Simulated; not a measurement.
Input and command of a calculation (plane waves; scalar-relativistic PAW potentials unless the input names others):

```yaml
crystal:
  lattice:
    - [5.0446567748, 0.0, 0.0]
    - [0.0, 5.0446567748, 0.0]
    - [0.0, 0.0, 5.0446567748]
  atoms:
    - { symbol: Ti, position: [0.25, 0.0, 0.5] }
    - { symbol: Ti, position: [0.5, 0.75, 0.0] }
    - { symbol: Ti, position: [0.75, 0.0, 0.5] }
    - { symbol: Ti, position: [0.5, 0.25, 0.0] }
    - { symbol: Ti, position: [0.0, 0.5, 0.75] }
    - { symbol: Ti, position: [0.0, 0.5, 0.25] }
    - { symbol: Pt, position: [0.0, 0.0, 0.0] }
    - { symbol: Pt, position: [0.5, 0.5, 0.5] }
basis:
  ecutwfc: 420
kpoints:
  mp_grid: { grid: [8, 7, 9] }
hamiltonian:
  xc: pbe
scf:
  occupations: { method: gaussian, width: 0.1 }
  max_iter: 50
output:
  forces: true
  eigenvalues: true
  stress: true
```

```bash
dft run input.yaml --threads 1 --pin off --max-ram 2560MiB --backend cpu --events-out ev --progress --plain --runs-dir out
```

Abridged log:
```
Warning: crystal.symmetry: narrowed to the stabiliser of the k-point mesh — unitary ops 48 → 8; excluded 40 operations that carry a point of the 8×7×9 mesh (shift [0, 0, 0]) off the mesh (the run samples exactly the mesh kpoints.mp_grid names, as under crystal.symmetry.detect: false, and its converged state has the mesh's symmetry, not the crystal's; ε∞, the Born charges and the force constants of a linear response (`dielectric:` by the response, `phonons.method: dfpt`) are averaged over those of the crystal's operations that the state keeps within a tolerance, where `mesh_tensors`, `unaverage ...
Pseudopotentials: kind: paw
Pseudopotential: Ti, paw, valence charge 12, recommended cutoff 420 eV (normal)
Pseudopotential: Pt, paw, valence charge 18, recommended cutoff 420 eV (normal)
Functional definition: PBE
Crystal: 8 atoms, lattice volume = 128.379 Å³
Basis set: ecut = 420 eV, 2517 PW (Γ), exchange–correlation on 72×72×72 points (8 copies of the dense FFT grid, shifted against one another)
Bands: 65, of which v1, the nominal top of the filled ones, is band 54 counted from 1 (53 counted from 0)
Symmetry: 8 space group operations
k-points: 100 of 504
Initial density: superposition of atomic densities (neutral atoms: chi_scale 0, normalization atom), corrected by the library's trained network
Initial wavefunctions: pseudopotential atomic-orbital guess
Functional: x = pbe(κ = 0.804, μ = 0.21951497), c = pbe(β = 0.06672455)
SCF iter   1: F=—  HF=-40049.260362 eV  |F-HF|=—  |Δ(HF+E_count)|=         —  Δρ=4.81e-3  dr2=2.47e-2  ethr=1.77e-3  ⟨swp⟩=5.3  Hψ=20538  notcnv=0
SCF iter   2: F=—  HF=-40049.260599 eV  |F-HF|=—  |Δ(HF+E_count)|=   2.38e-4  Δρ=2.77e-3  dr2=9.32e-3  ethr=2.28e-5  ⟨swp⟩=1.9  Hψ=8786  notcnv=0
SCF iter   3: F=—  HF=-40049.258758 eV  |F-HF|=—  |Δ(HF+E_count)|=   1.84e-3  Δρ=7.70e-4  dr2=6.18e-4  ethr=8.63e-6  ⟨swp⟩=2.0  Hψ=8344  notcnv=0
SCF iter   4: F=—  HF=-40049.258660 eV  |F-HF|=—  |Δ(HF+E_count)|=   9.77e-5  Δρ=2.65e-4  dr2=1.03e-4  ethr=5.72e-7  ⟨swp⟩=3.0  Hψ=12165  notcnv=0
SCF iter   5: F=—  HF=-40049.258640 eV  |F-HF|=—  |Δ(HF+E_count)|=   2.06e-5  Δρ=8.71e-5  dr2=1.19e-5  ethr=9.53e-8  ⟨swp⟩=2.7  Hψ=9448  notcnv=0
SCF iter   6: F=—  HF=-40049.258237 eV  |F-HF|=—  |Δ(HF+E_count)|=   4.02e-4  Δρ=1.68e-5  dr2=3.27e-7  ethr=1.10e-8  ⟨swp⟩=2.0  Hψ=8066  notcnv=0
SCF iter   7: F=-40049.258237 eV  HF=-40049.258237 eV  |F-HF|=3.09e-9  |Δ(HF+E_count)|=   3.24e-8  Δρ=3.41e-6  dr2=8.96e-9  ethr=9.26e-11  ⟨swp⟩=9.9  Hψ=24882  notcnv=0
SCF 1 converged in 7 iterations: F = -40049.258237 eV  dr2 = 8.96e-9
SCF converged after 7 iterations
Free energy (F): -40049.258237 eV
Harris-Foulkes:  -40049.258237 eV  (|F-HF|=3.09e-9)
Internal energy: -40049.208130 eV  (E = F + TS)
E sigma→0 (E₀):  -40049.233183 eV
Entropy (-TS):   -0.050107 eV (-6.263 meV/atom)
Fermi energy:    16.219493 eV
--- Forces (eV/Å), atoms counted from 1 ---
  atom   1  Ti     0.01359715     0.00000000     0.00000000
  atom   2  Ti     0.00000000     0.00060386     0.00000000
  atom   3  Ti    -0.01359715     0.00000000     0.00000000
  atom   4  Ti     0.00000000    -0.00060386     0.00000000
  atom   5  Ti     0.00000000     0.00000000     0.01247149
  atom   6  Ti     0.00000000     0.00000000    -0.01247149
  atom   7  Pt     0.00000000     0.00000000     0.00000000
  atom   8  Pt     0.00000000     0.00000000     0.00000000
--- Stress (GPa, compression-positive) ---
        0.044263       0.000000       0.000000
        0.000000       0.036660       0.000000
        0.000000       0.000000      -0.024965
  P = ⅓ Tr σ = 0.0187 GPa (0.187 kbar)
```

One setting here is unusual or wrong in general: a mesh that breaks the symmetry (kpoints.mp_grid.grid: [8, 8, 8] → [8, 7, 9]). For this cell it did little harm to the result: the run converged in 7 SCF iterations with an energy at zero smearing 0.22 meV/atom above the reference's, pressure 0.02 GPa, largest force 0.014 eV/Å, no gap on the mesh. The program drops the symmetry operations that the mesh breaks, which leaves more k-points to solve, 100 here. The stress tensor, though, breaks the crystal's symmetry by up to 0.04 GPa, which comes from the mesh. A reference run on usual settings, whose relaxation ended at this geometry, converged, and the end of its own relaxation has pressure 0.02 GPa, largest force 0.000 eV/Å, no gap on the mesh.

It took 66 s on 1 thread of Intel(R) Xeon(R) Platinum 8259CL CPU @ 2.50GHz (Skylake/Cascade Lake) (shared host), peak memory 0.84 GiB.